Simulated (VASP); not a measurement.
SiC (Moissanite 3C):

```
Si C
1.0
     0.00000    2.17900    2.17900
     2.17900    0.00000    2.17900
     2.17900    2.17900    0.00000
Si C
1 1
Direct
  0.00000 0.00000 0.00000
  0.75000 0.75000 0.75000
```

| Property | Result |
| --- | --- |
| Program | VASP 6.6.1 |
| Task | relaxation of cell and atoms |
| Functional | revPBE |
| Dispersion | D4 |
| Potentials or basis | VASP PAW PBE potentials, release 64 (Si, C) |
| Cutoff | 600 eV |
| k mesh | 10 × 10 × 10 |
| Occupations | fermi-dirac, width 0.05 eV |
| Spin | no spin polarisation |

At the start: pressure -3.9 GPa; volume 10.35 Å³/atom.

**Question.** How do energy, volume and symmetry change on relaxing?

**Answer.** Over 3 steps the energy falls by 2.3 meV/atom and the volume is 10.16 Å³/atom (-1.8 %); space group F-43m (No. 216, to 0.05 Å).

Step by step:
| step | energy change (eV) | largest force (eV/Å) | pressure (GPa) | volume (Å³) |
| --- | --- | --- | --- | --- |
| 1 | 0.0000 | 0.0000 | -3.85 | 20.69 |
| 2 | 0.0001 | 0.0000 | 4.23 | 19.96 |
| 3 | -0.0047 | 0.0000 | 0.06 | 20.32 |

Final structure:
```
CELL_PARAMETERS angstrom
0.00000 2.16580 2.16580
2.16580 0.00000 2.16580
2.16580 2.16580 0.00000
ATOMIC_POSITIONS crystal
Si 0.00000 0.00000 0.00000
C 0.75000 0.75000 0.75000
```

Caveat: the PAW data sets were made with another functional, which shifts forces and pressure a little.

The revPBE+D4 cell relaxation behind this (2 atoms in its input) took 31 s of wall time on one MPI rank of Intel Xeon Platinum 8259CL (Skylake/Cascade Lake). The command was `mpirun -np 1 vasp_std > vasp.out`. The host was shared with other jobs, which can slow a run.
